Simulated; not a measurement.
The system is LaAg.

```
La Ag
1.0
     3.76000    0.00000    0.00000
     0.00000    3.76000    0.00000
     0.00000    0.00000    3.76000
La Ag
1 1
Direct
  0.50000 0.50000 0.50000
  0.00000 0.00000 0.00000
```

Base run:

```yaml
Program: an electronic-structure code
Functional: LDA
Potentials_or_basis: all-electron LAPW, scalar-relativistic
Cutoff: 167 eV (chosen from the basis error)
Basis_error_allowed: 0.001 eV/atom
k_mesh: 7 × 7 × 7
Occupations: fermi-dirac, width 0.05 eV
Spin: no spin polarisation
```

Its results: pressure -2.5 GPa.

Task: The run is repeated on the same cell with these changes: functional from LDA to PBEsol. What comes out?

Result: Pressure -0.4 GPa.

PBEsol binds less tightly than LDA, so the same cell stands under more pressure.

Wall-clock times with 2 atoms in the input: PBEsol band structure, 5.5 s; LDA band structure, 5.7 s. They ran on 2 threads of Arm Neoverse V2. This isn't a like-for-like benchmark. The hosts were shared with other jobs. The program was a development build.
